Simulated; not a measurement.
# KNiF3 (Pm-3m): a series of runs

The runs below take KNiF3 through relaxation of cell and atoms, with PBEsol, r2SCAN.

Program: an electronic-structure code. These are calculated values, not measurements. Logs are shortened: lines on timing, memory, paths and dates and some standing lists are left out, and cuts for length are marked.

## (1) Starting point

Symmetry: Pm-3m, No. 221, cubic system. The conventional cell has a = 4.000 Å, b = 4.000 Å, c = 4.000 Å, α = 90.00°, β = 90.00°, γ = 90.00°. Ni (site symmetry m-3m) has 6 F at 2.00 Å as nearest neighbours. Around K (site symmetry m-3m) lie 12 F at 2.83 Å. Around F (site symmetry 4/mmm) lie 2 Ni at 2.00 Å.

## (2) Relaxation of cell and atoms, PBEsol, collinear spin, ferromagnetic start

input.yaml reads:

```yaml
crystal:
  lattice:
    - [4.0, 0.0, 0.0]
    - [0.0, 4.0, 0.0]
    - [0.0, 0.0, 4.0]
  atoms:
    - { symbol: Ni, position: [0.5, 0.5, 0.5], spin: 1.0 }
    - { symbol: K, position: [0.0, 0.0, 0.0] }
    - { symbol: F, position: [0.5, 0.0, 0.5] }
    - { symbol: F, position: [0.0, 0.5, 0.5] }
    - { symbol: F, position: [0.5, 0.5, 0.0] }
hamiltonian:
  xc: pbesol
  pseudopotentials: { kind: paw }
magnetization:
  spin_polarized: true
kpoints:
  mp_grid: { grid: [7, 7, 7] }
scf:
  occupations: { method: fermi_dirac, width: 0.05 }
output:
  forces: true
  stress: true
  eigenvalues: true
relax:
  f_tol: 0.01
  max_steps: 40
  cell: { stress_tol: 0.05 }
```

Potentials or basis: built-in PAW.

Launch:

```console
$ dft run input.yaml --threads 2 --pin off --max-ram 5632MiB --backend cpu --events-out ev --progress --plain --runs-dir out
```

The program printed:

```text
Warning: RAYON_NUM_THREADS=2 ignored (pool sized by the plan → 2); use --threads N
Engine: dft, x86_64-unknown-linux-gnu
Pseudopotentials: kind: paw
Pseudopotential: Ni, paw, valence charge 18, recommended cutoff 420 eV (normal), Ni.paw
Pseudopotential: K, paw, valence charge 9, recommended cutoff 420 eV (normal), K.paw
Pseudopotential: F, paw, valence charge 7, recommended cutoff 420 eV (normal), F.paw
Functional definition: PBEsol
  exchange = pbesol_x
  correlation = pbesol_c
Crystal: 5 atoms, lattice volume = 64.000 Å³
Basis set: ecut = 420 eV, 1237 PW (Γ), exchange–correlation on 54×54×54 points (8 copies of the dense FFT grid, shifted against one another)
Bands: 30, of which v1, the nominal top of the filled ones, is band 24 counted from 1 (23 counted from 0)
Symmetry: 48 space group operations
Space group: Pm-3m (ITA 221), of the structure as read, at distance tolerance 4.0e-5 Å
Magnetic group: BNS 221.92 (UNI 1594), of the structure as read, at distance tolerance 4.0e-5 Å
k-points: 20 of 343
Non-local potential: Ni, projectors of the file, l = 0: 3, l = 1: 2, l = 2: 3, l = 3: 1
Non-local potential: K, projectors of the file, l = 0: 3, l = 1: 2, l = 2: 2
Non-local potential: F, projectors of the file, l = 0: 2, l = 1: 2, l = 2: 1
PAW form: soft (Blöchl's): semilocal exchange-correlation on the pseudo side does not see the compensation charge
PAW frozen core: Ni, regenerated for the run's functional, and the local potential with it (the file was generated under x = pbe(κ = 0.804, μ = 0.2195149727645171), c = pbe(β = 0.06672455060314922))
PAW frozen core: K, regenerated for the run's functional, and the local potential with it (the file was generated under x = pbe(κ = 0.804, μ = 0.2195149727645171), c = pbe(β = 0.06672455060314922))
PAW frozen core: F, regenerated for the run's functional, and the local potential with it (the file was generated under x = pbe(κ = 0.804, μ = 0.2195149727645171), c = pbe(β = 0.06672455060314922))
PAW one-centre angular grid: Ni, 590 points (default); XC on 64 Gauss nodes
PAW one-centre angular grid: K, 110 points (default); XC on 64 Gauss nodes
PAW one-centre angular grid: F, 110 points (default); XC on 64 Gauss nodes
Initial density: superposition of atomic densities (chi_scale 0.1, normalization cell, long waves kept (reshape's long-wave potential 0.00 eV rms))
Starting moments: Σ|m| = 1 μB on 1 of 5 sites
Initial wavefunctions: pseudopotential atomic-orbital guess
Functional: x = pbesol(κ = 0.804, μ = 0.12345679012345678), c = pbesol(β = 0.046)
SCF iter   1: F=—  HF=-9732.326663 eV  |F-HF|=—  |Δ(HF+E_count)|=         —  Δρ=2.30e-1 (↑1.63e-1 ↓2.30e-1)  dr2=7.31e1  dr2_m=1.01e0  M=0.304 μB ∫|m|=0.305 μB  β_m=0.30  ethr=3.10e-3  ⟨swp⟩=6.8  Hψ=5343  notcnv=0
Mixer restart at iter 1: flushing history
preconditioner: auto → Resta (q_TF=auto, 2.601 Å⁻¹)  ε∞=5.5  [insulator: Δε(μ)=0.205 eV  Ē_g=13.551 eV  σ=0.050 eV  W_gap=0.60  n_scr=18 (ndim 8)  ℏωp=28.6 eV  f_vac=0.014  D(μ)=2.38/eV (n_scr^D=18)  ε∞_Penn≈5.5]
spin=Collinear: Resta preconditioning applied to the charge; magnetization (m = ρ↑ − ρ↓) channel mixes plain (no charge-response kernel on spin).
SCF iter   2: F=—  HF=-9725.496991 eV  |F-HF|=—  |Δ(HF+E_count)|=    6.83e0  Δρ=4.14e-2 (↑2.81e-2 ↓4.14e-2)  dr2=2.13e0  dr2_m=6.39e-2  M=0.818 μB ∫|m|=0.822 μB  β_m=0.31  ethr=3.10e-3  ⟨swp⟩=3.8  Hψ=3172  notcnv=0  defer=43
SCF iter   3: F=—  HF=-9724.745700 eV  |F-HF|=—  |Δ(HF+E_count)|=   7.51e-1  Δρ=2.86e-2 (↑2.08e-2 ↓2.86e-2)  dr2=1.21e0  dr2_m=3.62e-2  M=0.846 μB ∫|m|=0.852 μB  β_m=0.52  ethr=3.10e-3  ⟨swp⟩=2.2  Hψ=1892  notcnv=0  defer=42
[... 49 lines left out ...]
Free energy (F): -9724.586418 eV
Harris-Foulkes:  -9724.586418 eV  (|F-HF|=1.27e-11)
Internal energy: -9724.585943 eV  (E = F + TS)
E sigma→0 (E₀):  -9724.586181 eV
Entropy (-TS):   -0.000475 eV (-0.095 meV/atom)
Fermi energy:    6.730724 eV
--- Per-component energies (eV) ---
  E_band       = -626.874229
  E_kinetic    = 1147.104156
  E_local      = -7152.799776  (includes V_loc(G=0)·N_el)
  E_nonlocal   = 880.714134
  E_hartree    = 2912.929585
  E_xc         = -450.778016
  E_vxc        = -573.224291  (∫ρ·V_xc dr)
  E_paw        = -2941.010644  (= ΣΔE_a)
  E_vpaw       = -754.534202  (= ΣTr[D̂ρ^β])
  E_aug_tail   = 0.006660  (compensation charges beyond the density's cutoff)
  E_ewald      = -4121.184544
  E_core_change = 0.432502  (= ΣΔE_core)
  E_smearing   = -0.000475  (= −TS)
  E_closure    = 0.000000  (closes the sum)
  Σ components = -9724.586418   (vs F -9724.586418, Δ=0.00e0)
--- Forces (eV/Å), atoms counted from 1 ---
  atom   1  Ni     0.00000000     0.00000000     0.00000000
  atom   2  K     -0.00000000    -0.00000000    -0.00000000
  atom   3  F      0.00000000     0.00000000    -0.00000000
  atom   4  F      0.00000000    -0.00000000    -0.00000000
  atom   5  F      0.00000000    -0.00000000     0.00000000
  max |Σ_I F_I| component: 1.22e-29 eV/Å
--- Stress (GPa, compression-positive) ---
        0.039340      -0.000000       0.000000
       -0.000000       0.039340       0.000000
        0.000000       0.000000       0.039340
  P = ⅓ Tr σ = 0.0393 GPa (0.393 kbar)
--- Band table (eV; the first three rows and the last of 40) ---
  k-point 0 ↑: bands = ["-97.4915", "-58.0178", "-58.0178", "-58.0178", "-21.6413", "-16.5651", "-15.9330", "-15.9330", "-5.2059", "-5.2059", "-5.2059", "0.8596", "0.8596", "0.8596", "2.9429", "2.9429", "2.9429", "3.1459", "3.1459", "3.1459", "3.9344", "3.9344", "4.4602", "4.4602", "4.4602", "10.0300", "13.8243", "13.8243", "15.8106", "16.3145"]
  k-point 1 ↑: bands = ["-97.4915", "-58.0179", "-58.0178", "-58.0178", "-21.6357", "-16.5409", "-15.9526", "-15.9316", "-5.2038", "-5.1953", "-5.1953", "0.6320", "0.8770", "0.8770", "2.7955", "2.8072", "2.8072", "2.8972", "3.0801", "3.0801", "3.9347", "4.3589", "4.4624", "4.6333", "4.6333", "10.4116", "13.9997", "14.0254", "15.9283", "16.3305"]
  k-point 2 ↑: bands = ["-97.4915", "-58.0181", "-58.0178", "-58.0178", "-21.6232", "-16.4813", "-16.0013", "-15.9282", "-5.1988", "-5.1713", "-5.1713", "0.1775", "0.9234", "0.9234", "2.3848", "2.5052", "2.5052", "2.7987", "3.0106", "3.0106", "3.9354", "4.4675", "4.8901", "4.9378", "4.9378", "11.4101", "14.3057", "14.4113", "16.3488", "16.3606"]
  k-point 19 ↓: bands = ["-95.3266", "-55.9041", "-55.9041", "-55.9041", "-21.5802", "-15.9267", "-15.8886", "-15.8886", "-5.3810", "-5.3810", "-5.3595", "-0.6828", "1.1991", "1.1991", "1.5795", "1.6409", "1.6409", "3.5820", "3.5820", "3.6164", "6.3935", "6.3993", "6.3993", "8.8284", "8.8284", "13.9459", "14.1375", "14.1375", "17.3295", "17.4167"]
--- Relaxed structure (2 steps of the walk, 2 accepted, 1 SCFs on fresh bases) ---
  F+E_penalty+E_count = -9724.58641834 eV   max|allowed force component| = 8.888e-30 eV/Å   (the final SCF, on the basis selected at the relaxed cell)
  cell:  # Å, volume = 64.0328 Å³
    - [4.000683815980318, -1.6049416203226965e-35, 4.012354050806741e-36]
    - [-2.407412430484045e-35, 4.000683815980318, -1.0030885127016853e-36]
    - [8.024708101613482e-36, -1.0030885127016853e-36, 4.000683815980318]
  atoms:
    - { symbol: Ni, position: [0.5, 0.5, 0.5] }
    - { symbol: K, position: [-1.0217005065897049e-37, 3.3011799685592567e-38, 5.877471754111438e-40] }
    - { symbol: F, position: [0.5, -8.130502593187778e-39, 0.5] }
    - { symbol: F, position: [2.9093485182851883e-38, 0.5, 0.5] }
    - { symbol: F, position: [0.5, 0.5, -1.3714100759592575e-39] }
```

It took 3 s on 2 threads of AMD EPYC 9R45 (Zen 5), shared host; peak memory 0.44 GiB.

Results:

| Quantity | Value |
| --- | --- |
| Free energy | -9724.5864 eV |
| Relaxed volume | 12.81 Å³/atom |
| Relaxed cell | a = 4.001 Å, b = 4.001 Å, c = 4.001 Å, α = 90.00°, β = 90.00°, γ = 90.00° |
| Space group after relaxing (to 0.05 Å) | Pm-3m (No. 221) |
| Energy gained by relaxing | 0.0 meV/atom |
| Ionic steps | 3 |
| Pressure after relaxing | 0.0 GPa |
| Band gap on the k mesh | 0.55 eV, indirect (least direct gap 0.84 eV) |
| Net moment | 2.00 μB per cell |
| Absolute moment | 2.03 μB per cell |
| Site moments | Ni +1.67; K -0.00; F +0.09 μB |

Step by step:
| step | energy change (eV) | largest force (eV/Å) | volume (Å³) |
| --- | --- | --- | --- |
| 1 | 0.0000 | 0.0000 | 64.00 |
| 2 | 0.0001 | 0.0000 | 64.03 |
| 3 | 0.0001 | 0.0000 | 64.03 |

Final structure:
```
Ni K F
1.0
     4.00068    0.00000    0.00000
     0.00000    4.00068    0.00000
     0.00000    0.00000    4.00068
Ni K F
1 1 3
Direct
  0.50000 0.50000 0.50000
  0.00000 0.00000 0.00000
  0.50000 0.00000 0.50000
  0.00000 0.50000 0.50000
  0.50000 0.50000 0.00000
```

Levels at points of the mesh, in eV from the valence-band top:
Spin up:
```tsv
k point	band 23	band 24	band 25	band 26	band 27	band 28
(0.00, 0.00, 0.00)	-1.95	-1.95	-1.95	3.62	7.42	7.42
```
Spin down:
| k point | band 21 | band 22 | band 23 | band 24 | band 25 | band 26 |
| --- | --- | --- | --- | --- | --- | --- |
| (0.00, 0.00, 0.00) | -0.86 | -0.86 | -0.86 | 0.55 | 0.55 | 3.80 |

Caveat: odd divisions of the mesh miss points on the zone boundary, where band edges often lie, so the gap on the mesh can be too wide; the plane-wave basis is chosen anew once the cell has moved, so the energies of steps on either side of that aren't comparable; the pressure holds a Pulay correction of +0.6 GPa for the finite cutoff; a cell with one magnetic atom can't hold antiferromagnetic order, which such compounds often take; the PAW data sets come from PBE, with cores solved anew for the run's functional, which leaves a small shift of forces and pressure.

## (3) Relaxation of cell and atoms, r2SCAN, collinear spin, ferromagnetic start

input.yaml: that of step 2 with these lines changed.

```diff
@@ -12,3 +12,3 @@
 hamiltonian:
-  xc: pbesol
+  xc: r2scan
   pseudopotentials: { kind: paw }
@@ -24,2 +24,6 @@
   eigenvalues: true
+  write_density: true
+  write_potential: true
+  elf: true
+  volumetric_format: npy
 relax:
```

Potentials or basis: built-in PAW.

Launch:

```console
$ dft run input.yaml --threads 2 --pin off --max-ram 5632MiB --backend cpu --events-out ev --progress --plain --runs-dir out
```

Wall time 9.8 s (2 threads of AMD EPYC 9R45 (Zen 5), shared host); peak memory 0.59 GiB.

The run converged. Its results:

| Item | Value |
| --- | --- |
| Free energy | -9821.4352 eV |
| Relaxed volume | 12.88 Å³/atom |
| Relaxed cell | a = 4.008 Å, b = 4.008 Å, c = 4.008 Å, α = 90.00°, β = 90.00°, γ = 90.00° |
| Space group after relaxing (to 0.05 Å) | Pm-3m (No. 221) |
| Energy gained by relaxing | 0.1 meV/atom |
| Ionic steps | 4 |
| Pressure after relaxing | 0.0 GPa |
| Band gap on the k mesh | 2.59 eV, indirect (least direct gap 2.86 eV) |
| Net moment | 2.00 μB per cell |
| Absolute moment | 2.03 μB per cell |
| Site moments | Ni +1.74; K -0.00; F +0.07 μB |

The path:
| step | energy change (eV) | largest force (eV/Å) | volume (Å³) |
| --- | --- | --- | --- |
| 1 | 0.0000 | 0.0000 | 64.00 |
| 2 | -0.0003 | 0.0000 | 64.22 |
| 3 | -0.0003 | 0.0000 | 64.40 |
| 4 | -0.0007 | 0.0000 | 64.40 |

Final structure:
```
Ni K F
1.0
     4.00838    0.00000    0.00000
     0.00000    4.00838    0.00000
     0.00000    0.00000    4.00838
Ni K F
1 1 3
Direct
  0.50000 0.50000 0.50000
  0.00000 0.00000 0.00000
  0.50000 0.00000 0.50000
  0.00000 0.50000 0.50000
  0.50000 0.50000 0.00000
```

Levels at points of the mesh, in eV from the valence-band top:
Spin up:
| k point | band 21 | band 22 | band 23 | band 24 | band 25 | band 26 | band 27 | band 28 | band 29 | band 30 |
| --- | --- | --- | --- | --- | --- | --- | --- | --- | --- | --- |
| (0.00, 0.00, 0.00) | -2.65 | -2.65 | -1.79 | -1.79 | -1.79 | 4.80 | 8.48 | 8.48 | 10.71 | 11.07 |
Spin down:
```csv
k point,band 20,band 21,band 22,band 23,band 24,band 25,band 26,band 27
"(0.00, 0.00, 0.00)",-2.84,-0.83,-0.83,-0.83,2.59,2.59,5.05,8.50
```

Caveat: the magnetic or orbital state may not be the lowest; odd divisions of the mesh miss points on the zone boundary, where band edges often lie, so the gap on the mesh can be too wide; the plane-wave basis is chosen anew once the cell has moved, so the energies of steps on either side of that aren't comparable; a cell with one magnetic atom can't hold antiferromagnetic order, which such compounds often take; the PAW data sets come from PBE, with cores solved anew for the run's functional, which leaves a small shift of forces and pressure. r2SCAN opens gaps a little over a GGA but as a rule still falls short of measured ones.
